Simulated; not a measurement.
Wanted: the native input for a run.

* Task: single point
* Functional: HSE06 form with a typed share of exact exchange
* Potentials or basis: built-in PAW
* Cutoff: 420 eV (not typed: the program's choice for these potentials)
* k mesh: 4 × 4 × 4
* Occupations: fermi-dirac, width 0.05 eV
* Spin: no spin polarisation
* Screening (1/Å): 0.2
* Share of exact exchange: 0.1

AgI:

```xyz
2
Lattice="0.0000 3.2365 3.2365 3.2365 0.0000 3.2365 3.2365 3.2365 0.0000" Properties=species:S:1:pos:R:3 pbc="T T T"
I     4.8548    4.8548    4.8548
Ag    0.0000    0.0000    0.0000
```

Measurements of this composition are mostly on another form, of space group No. 229.

These files were run (other wordings do the same):

input.yaml

```yaml
crystal:
  lattice:
    - [0.0, 3.2365, 3.2365]
    - [3.2365, 0.0, 3.2365]
    - [3.2365, 3.2365, 0.0]
  atoms:
    - { symbol: I, position: [0.75, 0.75, 0.75] }
    - { symbol: Ag, position: [0.0, 0.0, 0.0] }
hamiltonian:
  xc: { exchange: pbe, correlation: pbe, exx: { coeff: 0.1, omega: 0.2 } }
  pseudopotentials: { kind: paw }
kpoints:
  mp_grid: { grid: [4, 4, 4] }
scf:
  occupations: { method: fermi_dirac, width: 0.05 }
output:
  forces: true
  stress: true
  eigenvalues: true
```

Potentials or basis: built-in PAW.

The run is started by

```sh
$ dft run input.yaml --threads 2 --pin off --max-ram 5632MiB --backend cpu --events-out ev --progress --plain --runs-dir out
```

Results of the run:

```yaml
Pressure: 2.3 GPa
Band_gap_on_the_k_mesh: 1.80 eV, direct
```

Caveat: the k mesh is coarse (spacing up to 0.42 Å⁻¹), so the values aren't converged, least of all with exact exchange; spin-orbit coupling is left out, which moves the levels of the heavy elements; the PAW data sets come from PBE, with cores solved anew for the run's functional, which leaves a small shift of forces and pressure; the thresholds are loose for stress.

Wall time 13 s on 2 threads of Arm Neoverse V1 (shared host), peak memory 0.87 GiB.
